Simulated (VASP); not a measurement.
Input of a VASP 6.6.1 run:

The input INCAR:

```
ALGO     = Normal         # electronic algorithm
EDIFF    = 1E-6           # SCF threshold, eV
EDIFFG   = -0.01          # ionic threshold
ENCUT    = 600            # plane-wave cutoff, eV
GGA      = RE             # functional
IBRION   = 2              # ionic algorithm
ISIF     = 3              # what is computed and relaxed
ISMEAR   = -1             # smearing method
ISPIN    = 2              # spin polarisation
IVDW     = 11             # dispersion correction
LASPH    = T              # aspherical terms in the spheres
LCHARG   = F              # write CHGCAR
LMAXMIX  = 6              # l up to which the mixer works
LORBIT   = 11             # projections on sites
LREAL    = F              # projectors in reciprocal space
LWAVE    = F              # write WAVECAR
MAGMOM   = 7 0            # initial moments
NELM     = 120            # most SCF steps
NSW      = 60             # ionic steps
PREC     = Accurate       # precision mode
SIGMA    = 0.05           # smearing width, eV
```

Contents of KPOINTS:

```
k-points
0
Gamma
  8 8 8
```

Contents of POSCAR:

```
EuS
1.0
    0.0000000000      2.9785000000      2.9785000000
    2.9785000000      0.0000000000      2.9785000000
    2.9785000000      2.9785000000      0.0000000000
Eu S
1 1
Direct
    0.0000000000      0.0000000000      0.0000000000
    0.5000000000      0.5000000000      0.5000000000
```

Potentials or basis: VASP PAW PBE potentials, release 64 (Eu, S).

Run with:

```console
$ cat potpaw_PBE.64/Eu/POTCAR potpaw_PBE.64/S/POTCAR > POTCAR
$ mpirun -np 1 vasp_std > vasp.out
```

Predict the net moment.

6.97 μB per cell.

Predict the dispersion energy per atom.

-0.399 eV.

Estimate the relaxed cell.

a = 4.099 Å, b = 4.099 Å, c = 4.099 Å, α = 60.00°, β = 60.00°, γ = 60.00°.

Step by step:
```tsv
step	energy change (eV)	largest force (eV/Å)	pressure (GPa)	volume (Å³)
1	0.0000	0.0000	-3.32	52.85
2	-0.0472	0.0000	-0.11	48.77
3	-0.0472	0.0000	0.16	48.67
4	-0.0471	0.0000	-0.24	48.84
5	-0.0472	0.0000	0.00	48.72
```

Caveat: the PAW data sets were made with another functional, which shifts forces and pressure a little; a cell with one magnetic atom can't hold antiferromagnetic order, which such compounds often take; without U or exact exchange the f levels are misplaced, which can close gaps and shift moments and volumes; pairwise dispersion overbinds metals, which lowers pressure and volume. The state reached can hang on the start; a lower one may exist.

Run time: the revPBE+D3 cell relaxation behind this (2 atoms in its input) needed 6.9 min on one MPI rank of Intel Xeon Platinum 8488C (Sapphire Rapids). The host was shared with other jobs.
